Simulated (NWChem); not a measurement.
# HF/def2-SVP run of C4H6 (SMILES C=C1CC1)

Wanted: energy and gradient of C4H6. 

The results are computed with NWChem 7.3.0.

1 further run of the same task is left out (set aside as unsound or not needed).

**Experimental background.**

From NIST CCCBDB, for the gas: dipole moment 0.4 D.

How close the calculation comes is told below.

### Step 1. The system as given

C4H6 has 10 atoms, charge 0, and is taken as a singlet. SMILES: `C=C1CC1`. The shape is that of a PBE0-D4/def2-TZVP optimisation.

Bond lengths: C1–C2 1.314 Å, C2–C3 1.458 Å, C2–C4 1.458 Å, C3–C4 1.528 Å, C1–H5 1.085 Å, C1–H6 1.085 Å, C3–H7 1.085 Å, C3–H8 1.085 Å, C4–H9 1.085 Å, C4–H10 1.085 Å. Some angles: C1–C2–C3 148.4°, C1–C2–C4 148.4°, C3–C2–C4 63.2°, C2–C3–C4 58.4°, C2–C4–C3 58.4°, C2–C1–H5 121.2°, C2–C1–H6 121.2°, C2–C3–H7 118.7°, C2–C3–H8 118.7°, C4–C3–H7 117.7°.

### Step 2. Energy and gradient at HF/def2-SVP

nw.nw

```
echo
start nw
memory 2200 mb

geometry noautosym nocenter noautoz
C     -1.246550     0.749310    -0.827290
C     -0.267200     0.160900    -0.177320
C      0.559730    -1.024530     0.014480
C      0.756050     0.233700     0.858730
H     -1.784520     0.237140    -1.617880
H     -1.546990     1.765000    -0.593050
H      0.122140    -1.892780     0.496620
H      1.316520    -1.257730    -0.727620
H      1.642590     0.831980     0.674530
H      0.448240     0.197000     1.898790
end

basis spherical bse
C library def2-SVP
H library def2-SVP
end

scf
singlet
rhf
thresh 1e-08
maxiter 80
end

task scf gradient
```

The run is started by

```sh
$ nwchem nw.nw > nw.out
```

Standard output:

```text
[...]
  functions       =    86
[...]
  wavefunction    = RHF
[...]
         Total SCF energy =   -154.777849887929
      One-electron energy =   -424.737290716561
      Two-electron energy =    160.118104846278
 Nuclear repulsion energy =    109.841335982354
        Time for solution =      5.4s
[...]
                         RHF ENERGY GRADIENTS
    atom               coordinates                        gradient
                 x          y          z           x          y          z
   1 C      -2.355638   1.415991  -1.563351   -0.001753   0.001048  -0.001178
   2 C      -0.504935   0.304057  -0.335086    0.005348  -0.003170   0.003562
   3 C       1.057736  -1.936081   0.027363   -0.001696   0.000490  -0.001383
   4 C       1.428727   0.441629   1.622764   -0.001545   0.001421  -0.000767
   5 H      -3.372254   0.448130  -3.057350   -0.000429  -0.000608  -0.000738
   6 H      -2.923387   3.335366  -1.120702   -0.000198   0.000972   0.000329
   7 H       0.230811  -3.576836   0.938476   -0.000068  -0.000027   0.000261
   8 H       2.487862  -2.376765  -1.375002    0.000232   0.000130  -0.000056
   9 H       3.104045   1.572214   1.274677    0.000207  -0.000051  -0.000171
  10 H       0.847051   0.372276   3.588193   -0.000099  -0.000206   0.000140
[...]
```

Wall time 7.2 s (1 thread of Intel Xeon 6975P-C (Granite Rapids), shared host); peak memory 0.1 GiB.

### Step 3. Outcome

Level: HF/def2-SVP.

| quantity | value |
| --- | --- |
| total energy | -154.77785 Eh |
| dipole moment | 0.37 D |
| HOMO energy | -9.91 eV |
| LUMO energy | 4.23 eV |
| HOMO–LUMO gap | 14.14 eV |
| largest force on an atom | 0.368 eV/Å |

Mulliken charges run from -0.14 on C2 to +0.07 on H7. The largest force is 0.37 eV/Å: the shape isn't a stationary point for this species at this level. Experiment gives 0.40 D for the dipole moment (NIST CCCBDB), so the computed value is 0.03 D (7 %) too low.
